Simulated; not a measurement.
# Property card for TePb

These are results of DFT PBE, scalar-relativistic, plane waves, PAW, not measurements.

Cutoff 420 eV; k points 8×8×8 on the computed 2-atom cell (Γ-centred); Gaussian smearing, width 0.02 eV; no spin polarisation.

The structure is relaxed at this level of theory with its symmetry kept.

```cif
data_structure
_symmetry_space_group_name_H-M 'P 1'
_symmetry_Int_Tables_number 1
_cell_length_a 4.6472
_cell_length_b 4.6472
_cell_length_c 4.6472
_cell_angle_alpha 60.000
_cell_angle_beta 60.000
_cell_angle_gamma 60.000
_cell_volume 70.97
loop_
_atom_site_label
_atom_site_type_symbol
_atom_site_fract_x
_atom_site_fract_y
_atom_site_fract_z
_atom_site_occupancy
Te1 Te 0.50000 0.50000 0.50000 1
Pb1 Pb 0.00000 0.00000 0.00000 1
```

(1) Formation energy from the elements' standard states (uncorrected)?

(2) Kohn–Sham band gap?

(3) Löwdin character of the top 1 eV of the valence band?

(4) Löwdin character of the lowest 1 eV of the conduction band?

(5) Bader charges (e)?

Spin-orbit coupling is left out, which matters for the bands of heavy elements.

Answers

(1) -0.408 eV/atom.

(2) 0.83 eV.

(3) Te 5p 78 %, Pb 6p 11 %, Pb 6s 9 %.

(4) Pb 6p 79 %, Te 5s 9 %, Te 5p 8 %.

(5) Te (1 in the cell) -0.71, Pb (1 in the cell) 0.71.

Cost: 3 timed runs behind this took 3.5 to 23 s of wall time each, on one thread of Arm Neoverse V1 (where recorded). Of these: PBE single point, 23 s. Launch command of the longest: `dft run input.yaml --threads 1 --pin off --max-ram 2560MiB --backend cpu --events-out ev --progress --plain --runs-dir out`. Some hosts were shared, so the times are rough. The program was a development build.
